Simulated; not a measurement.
**CdCl2 under changes of volume**

One of the cells (24.903 Å³/atom); the others are scaled copies at fixed shape and fractional positions:

```
Cd Cl
1.0
     1.92500    1.11140    5.82000
    -1.92500    1.11140    5.82000
     0.00000   -2.22280    5.82000
Cd Cl
1 2
Cartesian
  0.0000 0.0000 0.0000
  0.0000 0.0000 13.0950
  0.0000 0.0000 4.3650
```

```yaml
Program: an electronic-structure code
Functional: PBEsol
Potentials_or_basis: built-in PAW
Cutoff: "420 eV (not typed: the program's choice for these potentials)"
k_mesh: 8 × 8 × 8
Occupations: fermi-dirac, width 0.05 eV
Spin: no spin polarisation
```

```csv
volume (Å³/atom),energy over the lowest point (meV/atom),pressure (GPa),gap on the mesh (eV),largest force (eV/Å)
23.409,4.66,2.0,3.49,0.078
23.907,0.51,0.7,3.42,0.066
24.405,0.00,-0.4,3.34,0.198
24.903,?,?,?,?
25.401,8.32,-2.2,3.20,0.430
25.899,16.46,-3.0,3.13,0.532
26.397,26.85,-3.7,3.07,0.625
```

Question: What does the run at 24.903 Å³/atom give?

Answer: Energy over the lowest point 2.73 meV/atom; pressure -1.4 GPa; gap on the mesh 3.27 eV; largest force 0.319 eV/Å.

Worked out: A Birch-Murnaghan fit of order 3 (a polynomial in V^(-2/3)) to the other rows has its minimum at 24.23 Å³/atom with B0 = V·E''(V) = 53 GPa and B' = 4.8 at fixed shape and positions, which overstates the stiffness. It gives 2.73 meV/atom at 24.903 Å³/atom, against the run's 2.73, and -dE/dV = -1.4 GPa, against -1.4. A straight line through the other rows of the gap, of slope -3.53 eV per unit of ln V, gives 3.27 eV, against the run's 3.27.

Energies are extrapolated to zero smearing.

Caveats: the cell's inner coordinates are idealised or old, which leaves forces on the atoms; the PAW data sets come from PBE, with cores solved anew for the run's functional, which leaves a small shift of forces and pressure.

A mesh can miss the band edges. Spin-orbit coupling on Cd is left out.

Time and hardware: 7 timed runs behind this (PBEsol single point; inputs of 3 atoms) took 4 to 7 s of wall time each (median 4.9 s), on 2 threads of Intel Xeon at 2.5 GHz (Skylake/Cascade Lake). Launch command: `dft run input.yaml --threads 2 --pin off --max-ram 5632MiB --backend cpu --events-out ev --progress --plain --runs-dir out`. The hosts were shared with other jobs. The program was a development build.
